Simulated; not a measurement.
The following input was run with an electronic-structure code.

```yaml
crystal:
  lattice:
    - [5.7659360993, 0.0, 0.0]
    - [0.0, 5.7659360993, 0.0]
    - [0.0, 0.0, 5.7659360993]
  atoms:
    - { symbol: Zn, position: [0.0, 0.5, 0.5] }
    - { symbol: Zn, position: [0.0, 0.5, 0.0] }
    - { symbol: Zn, position: [0.5, 0.0, 0.5] }
    - { symbol: Zn, position: [0.0, 0.0, 0.5] }
    - { symbol: Zn, position: [0.5, 0.0, 0.0] }
    - { symbol: Zn, position: [0.5, 0.5, 0.0] }
    - { symbol: P, position: [0.25, 0.25, 0.25] }
    - { symbol: P, position: [0.25, 0.75, 0.75] }
    - { symbol: P, position: [0.75, 0.75, 0.25] }
    - { symbol: P, position: [0.75, 0.25, 0.75] }
basis:
  ecutwfc: 420
kpoints:
  mp_grid: { grid: [6, 6, 6] }
hamiltonian:
  xc: pbe
scf:
  occupations: { method: gaussian, width: 0.1 }
output:
  forces: true
  stress: true
  eigenvalues: true
```

Command:
```bash
dft run input.yaml --threads 2 --pin off --max-ram 5120MiB --backend cpu --events-out ev --progress --plain --runs-dir out
```

Theory: DFT PBE, scalar-relativistic, plane waves, PAW.

Abridged output:

```
Pseudopotentials: kind: paw
Pseudopotential: Zn, paw, valence charge 12, recommended cutoff 420 eV (normal)
Pseudopotential: P, paw, valence charge 5, recommended cutoff 420 eV (normal)
Functional definition: PBE
Crystal: 10 atoms, lattice volume = 191.694 Å³
Basis set: ecut = 420 eV, 3743 PW (Γ), exchange–correlation on 80×80×80 points (8 copies of the dense FFT grid, shifted against one another)
Bands: 56, of which v1, the nominal top of the filled ones, is band 46 counted from 1 (45 counted from 0)
Symmetry: 48 space group operations
Space group: Pn-3m (ITA 224), of the structure as read, at distance tolerance 5.8e-5 Å
k-points: 20 of 216
Initial density: superposition of atomic densities (neutral atoms: chi_scale 0, normalization atom), corrected by the library's trained network
Initial wavefunctions: pseudopotential atomic-orbital guess
Functional: x = pbe(κ = 0.804, μ = 0.21951497), c = pbe(β = 0.06672455)
SCF iter   1: F=—  HF=-22937.055545 eV  |F-HF|=—  |Δ(HF+E_count)|=         —  Δρ=2.17e-3  dr2=1.34e-2  ethr=1.77e-3  ⟨swp⟩=10.7  Hψ=5973  notcnv=0
SCF iter   2: F=—  HF=-22937.056710 eV  |F-HF|=—  |Δ(HF+E_count)|=   1.16e-3  Δρ=1.12e-3  dr2=4.06e-3  ethr=1.45e-5  ⟨swp⟩=2.4  Hψ=2223  notcnv=0  defer=1
SCF iter   3: F=—  HF=-22937.056219 eV  |F-HF|=—  |Δ(HF+E_count)|=   4.91e-4  Δρ=3.44e-4  dr2=6.89e-4  ethr=4.41e-6  ⟨swp⟩=2.0  Hψ=1982  notcnv=0
automatic band count: iteration 3 solves 55 bands in place of 56: the levels show a gap, and the empty bands left out lie too high to hold charge; the band table lists the bands solved (type scf.n_extra_bands for more)
SCF iter   4: F=—  HF=-22937.056243 eV  |F-HF|=—  |Δ(HF+E_count)|=   2.37e-5  Δρ=2.32e-4  dr2=1.13e-4  ethr=7.49e-7  ⟨swp⟩=5.0  Hψ=2899  notcnv=0  defer=15
automatic band count: iteration 4 solves 56 bands in place of 55: the levels no longer show a gap clear of their residuals, so the SCF keeps every band
SCF iter   5: F=—  HF=-22937.056325 eV  |F-HF|=—  |Δ(HF+E_count)|=   8.27e-5  Δρ=2.39e-4  dr2=7.30e-5  ethr=1.23e-7  ⟨swp⟩=2.0  Hψ=2208  notcnv=0  defer=16
SCF iter   6: F=—  HF=-22937.056319 eV  |F-HF|=—  |Δ(HF+E_count)|=   6.68e-6  Δρ=3.52e-5  dr2=3.39e-6  ethr=7.94e-8  ⟨swp⟩=2.0  Hψ=1913  notcnv=0  defer=16
SCF iter   7: F=-22937.056319 eV  HF=-22937.056319 eV  |F-HF|=1.44e-7  |Δ(HF+E_count)|=   6.54e-8  Δρ=6.86e-6  dr2=7.33e-8  ethr=1.09e-10  ⟨swp⟩=12.1  Hψ=7333  notcnv=0
SCF 1 converged in 7 iterations: F = -22937.056319 eV  dr2 = 7.33e-8
SCF converged after 7 iterations
Free energy (F): -22937.056319 eV
Harris-Foulkes:  -22937.056319 eV  (|F-HF|=1.44e-7)
Internal energy: -22937.049887 eV  (E = F + TS)
E sigma→0 (E₀):  -22937.053103 eV
Entropy (-TS):   -0.006431 eV (-0.643 meV/atom)
Fermi energy:    7.258193 eV
--- Per-component energies (eV) ---
  E_band       = 74.122758
  E_kinetic    = 1060.511188
  E_local      = -11797.096024  (includes V_loc(G=0)·N_el)
  E_nonlocal   = 3813.120389
  E_hartree    = 4976.015225
  E_xc         = -1066.438007
  E_vxc        = -551.193233  (∫ρ·V_xc dr)
  E_paw        = -13239.530624  (= ΣΔE_a)
  E_vpaw       = -2403.259946  (= ΣTr[D̂ρ^β])
  E_aug_tail   = -0.002178  (compensation charges beyond the density's cutoff)
  E_ewald      = -6683.629856
  E_smearing   = -0.006431  (= −TS)
--- Forces (eV/Å), atoms counted from 1 ---
  atom   1  Zn     0.00000000     0.00000000     0.00000000
  atom   2  Zn     0.00000000     0.00000000     0.00000000
  atom   3  Zn     0.00000000     0.00000000     0.00000000
  atom   4  Zn     0.00000000     0.00000000     0.00000000
  atom   5  Zn     0.00000000     0.00000000     0.00000000
  atom   6  Zn     0.00000000     0.00000000     0.00000000
  atom   7  P      0.00000000     0.00000000     0.00000000
  atom   8  P      0.00000000     0.00000000     0.00000000
  atom   9  P      0.00000000     0.00000000     0.00000000
  atom  10  P      0.00000000     0.00000000     0.00000000
--- Stress (GPa, compression-positive) ---
       -1.921434       0.000000       0.000000
        0.000000      -1.921434       0.000000
        0.000000       0.000000      -1.921434
  P = ⅓ Tr σ = -1.9214 GPa (-19.214 kbar)
--- Band table (eV; the first three rows and the last of 20) ---
  k-point 0: bands = ["-4.7663", "-3.0884", "-3.0884", "-3.0884", "-0.8050", "-0.8050", "-0.4786", "-0.4786", "-0.4786", "-0.4205", "-0.4205", "-0.3900", "-0.0676", "-0.0605", "-0.0605", "-0.0605", "-0.0558", "0.0826", "0.0826", "0.0826", "0.1475", "0.1475", "0.1475", "0.1794", "0.1794", "0.1794", "0.2574", "0.2574", "0.2766", "0.2766", "0.3629", "0.3629", "0.3629", "0.4497", "1.4485", "1.4485", "3.8138", "3.8138", "3.8138", "3.9792", "5.2470", "5.2470", "5.2470", "6.6069", "6.6069", "7.4799", "7.4799", "7.4799", "7.6013", "8.4756", "8.4756", "8.4756", "10.9461", "10.9461", "10.9461", "12.0943"]
  k-point 1: bands = ["-4.6810", "-3.2439", "-3.0872", "-3.0872", "-0.7778", "-0.7317", "-0.5053", "-0.4547", "-0.4547", "-0.4238", "-0.3792", "-0.3771", "-0.1083", "-0.1083", "-0.0577", "-0.0576", "-0.0453", "0.0711", "0.0711", "0.0771", "0.1073", "0.1469", "0.1469", "0.1663", "0.1663", "0.1774", "0.2291", "0.2450", "0.2465", "0.2792", "0.3035", "0.4136", "0.4320", "0.4320", "1.4975", "1.7576", "3.3400", "3.7815", "3.7815", "4.0896", "4.7727", "5.1859", "5.1859", "6.5087", "7.1233", "7.1695", "7.1695", "7.3309", "8.5774", "8.6373", "8.9813", "8.9813", "10.4721", "11.2954", "11.2954", "12.3799"]
  k-point 2: bands = ["-4.4344", "-3.6217", "-3.0849", "-3.0849", "-0.7120", "-0.5663", "-0.5606", "-0.4357", "-0.3884", "-0.3884", "-0.3129", "-0.2862", "-0.1984", "-0.1984", "-0.0602", "-0.0521", "-0.0287", "0.0102", "0.0366", "0.0366", "0.0660", "0.1447", "0.1447", "0.1475", "0.1475", "0.1701", "0.1793", "0.2024", "0.2217", "0.2219", "0.2870", "0.3397", "0.5573", "0.5573", "1.6631", "2.4115", "2.5806", "3.6570", "3.6570", "3.9714", "4.4230", "5.2516", "5.2516", "5.6906", "6.5968", "6.5968", "7.7801", "8.8399", "8.8960", "9.6253", "9.8903", "10.1491", "10.1491", "12.0611", "12.0611", "12.5201"]
  k-point 19: bands = ["-3.6022", "-3.6022", "-3.6022", "-3.2385", "-0.3360", "-0.3360", "-0.3360", "-0.2724", "-0.2724", "-0.0810", "-0.0810", "-0.0810", "-0.0627", "-0.0627", "-0.0627", "-0.0473", "-0.0263", "-0.0263", "-0.0189", "-0.0189", "-0.0189", "0.0283", "0.0283", "0.0283", "0.0495", "0.0495", "0.0495", "0.0704", "0.0704", "0.0704", "0.3388", "0.3388", "0.3388", "0.6174", "0.6174", "0.6174", "0.6565", "3.2909", "5.9222", "5.9222", "5.9222", "5.9654", "5.9654", "7.1068", "7.1068", "7.1068", "7.1484", "7.1484", "7.1484", "10.2984", "10.2984", "10.2984", "10.9022", "10.9022", "12.0209", "12.7750"]
```

The calculation finished and met its thresholds.

Time: 7.3 s on 2 threads of Arm Neoverse V2 (shared host), peak memory 0.54 GiB.